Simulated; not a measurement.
## NbAs2

The computed numbers are results of r²SCAN, scalar-relativistic (no spin polarisation) in a plane-wave PAW code at 500 eV, 10×10×4 k-mesh, Gaussian smearing of 0.05 eV. The datasets are the program's generated set soft_2.

```xyz
6
Lattice="4.6860 -1.7087 -0.0087 4.6860 1.7087 -0.0087 -3.8452 0.0000 6.8330" Properties=species:S:1:pos:R:3 pbc="T T T"
Nb    0.7186    0.0000    1.3401
Nb    4.8082    0.0000    5.4755
As    3.3939    0.0000    0.7104
As    2.1329    0.0000    6.1052
As    6.2417    0.0000    3.2059
As   -0.7150    0.0000    3.6097
```

The chain of runs began from a measured cell (COD), expanded in volume.

The run above is the reference. The same cell was run again with other input settings; several of them aren't fit for production, so the rows show the settings' effect and aren't properties of the material.

```tsv
keys changed	outcome	ΔE (meV/atom)	P (GPa)	gap on the mesh (eV)	cell moment (μB)	largest force component (eV/Å)	SCF iterations	rough core-seconds	new warnings
none (reference)	converged	0.0	0.0	metal	–	0.006	–	–	–
kpoints.mp_grid.grid: [10, 10, 4] → [8, 8, 3]	converged	-0.3	0.0	0.07	–	0.006	8	40	–
basis.ecutwfc: 500 → "600 eV"; hamiltonian.xc: "r2scan" → "revpbe"	converged	–	3.1	metal	–	0.149	7	50	–
accuracy: "high"; scf.convergence.dr2_threshold: 0.0001; hamiltonian.hubbard: {"sites": [{"species": "Nb", "l": "d", "u_eff": 8.0}], "double_counting": "fll"}	converged	–	4.2	metal	–	0.400	13	150	filled band counts differ across k points; force scf threshold loose; stress scf threshold loose
hamiltonian.dispersion: "d3bjatm"	converged	–	-1.6	metal	–	0.004	8	70	–
scf.occupations.width: 0.05 → null; scf.occupations.method: "gaussian" → "tetrahedron"; kpoints.mp_grid.grid: [10, 10, 4] → [12, 12, 5]	converged	0.0	0.0	0 (bands touch)	–	0.010	8	120	band table not solved further; tetrahedron derivatives may miss energy slope
hamiltonian.hubbard: {"sites": [{"species": "Nb", "l": "d", "u_eff": 8.0}], "double_counting": "fll"}; scf.occupations.method: "gaussian" → "cold"; scf.occupations.width: 0.05 → 0.2	converged	–	4.2	metal	–	0.371	19	160	filled band counts differ across k points
hamiltonian.hubbard: {"sites": [{"species": "Nb", "l": "d", "u_eff": 6.0}], "double_counting": "amf"}	converged	–	0.4	metal	–	0.232	12	110	filled band counts differ across k points
accuracy: "low"	converged	0.0	0.0	metal	–	0.006	8	100	–
```

ΔE is the energy with the smearing extrapolated to zero. It is left out where the change alters the Hamiltonian or the spin treatment. The varied runs start from atomic densities (corrected by the program's trained start where that serves), with the default search for lower states unless a row changes it.

Problem. What happens with these changes: scf.occupations.width: 0.05 → null; scf.occupations.method: "gaussian" → "tetrahedron_uncorrected"?

Solution. outcome converged, ΔE (meV/atom) 0.0, P (GPa) 0.0, gap on the mesh (eV) metal, largest force component (eV/Å) 0.010, SCF iterations 8, rough core-seconds 80, new warnings band table not solved further.

The pair part of a dispersion correction pulls inward (a three-body part mostly pushes out), and in metals and ionic crystals with large ions it often overbinds.

Hardware used for the timed runs behind this: 4 threads of Arm Neoverse V1. The hosts were shared with other jobs. The program was a development build.
